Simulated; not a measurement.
Input for the program (plane-wave DFT), MgSe:

```yaml
crystal:
  lattice:
    - [0.0, 2.9983249297, 2.9983249297]
    - [2.9983249297, 0.0, 2.9983249297]
    - [2.9983249297, 2.9983249297, 0.0]
  atoms:
    - { symbol: Mg, position: [0.0, 0.0, 0.0] }
    - { symbol: Se, position: [0.25, 0.25, 0.25] }
basis:
  ecutwfc: 420
kpoints:
  mp_grid: { grid: [4, 4, 4] }
hamiltonian:
  xc: pbe
scf:
  occupations: { method: gaussian, width: 0.1 }
output:
  forces: true
  stress: true
  eigenvalues: true
```

Command:

```bash
dft run input.yaml --threads 1 --pin off --max-ram 1331MiB --backend cpu --events-out ev --progress --plain --runs-dir out
```

Output, shortened (HF is the Harris–Foulkes energy, dr2 the density residual in eV):

```text
Pseudopotential: Mg, paw, valence charge 10, recommended cutoff 420 eV (normal)
Pseudopotential: Se, paw, valence charge 16, recommended cutoff 420 eV (normal)
Crystal: 2 atoms, lattice volume = 53.910 Å³
Basis set: ecut = 420 eV, 1067 PW (Γ), exchange–correlation on 60×60×60 points (8 copies of the dense FFT grid, shifted against one another)
Bands: 17, of which v1, the nominal top of the filled ones, is band 13 counted from 1 (12 counted from 0)
Symmetry: 24 space group operations
Space group: F-43m (ITA 216), of the structure as read, at distance tolerance 3.8e-5 Å
k-points: 8 of 64 (time reversal used)
Initial density: superposition of atomic densities, corrected by the library's trained network
SCF iter   1: HF=-7395.372425 eV  Δρ=4.56e-4  dr2=6.22e-5
SCF iter   2: HF=-7395.371917 eV  Δρ=3.10e-4  dr2=5.94e-5
SCF iter   3: HF=-7395.371890 eV  Δρ=1.87e-4  dr2=1.49e-5
SCF iter   4: HF=-7395.371883 eV  Δρ=4.38e-5  dr2=4.75e-7
SCF iter   5: HF=-7395.371884 eV  Δρ=3.44e-5  dr2=6.38e-7
SCF iter   6: HF=-7395.371884 eV  Δρ=1.56e-5  dr2=1.18e-7
SCF iter   7: F=-7395.371884 eV  HF=-7395.371884 eV  Δρ=1.73e-6  dr2=1.40e-9
SCF 1 converged in 7 iterations: F = -7395.371884 eV  dr2 = 1.40e-9
SCF converged after 7 iterations
Free energy (F): -7395.371884 eV
E sigma→0 (E₀):  -7395.371884 eV
Fermi energy:    5.218446 eV
--- Forces (eV/Å), atoms counted from 1 ---
  atom   1  Mg     0.00000000    -0.00000000     0.00000000
  atom   2  Se    -0.00000000     0.00000000     0.00000000
--- Stress (GPa, compression-positive) ---
        0.065430       0.000000      -0.000000
        0.000000       0.065430       0.000000
       -0.000000       0.000000       0.065430
  P = ⅓ Tr σ = 0.0654 GPa (0.654 kbar)
```

These settings were drawn at random to show what each does; none of the numbers is a converged property of the crystal.

Time and hardware: of two timed runs behind this (PBE single point; inputs of 2 atoms), the shorter needed 2.6 s of wall time and the longer 3.4 s, on one thread (processor not recorded). The program was a development build.
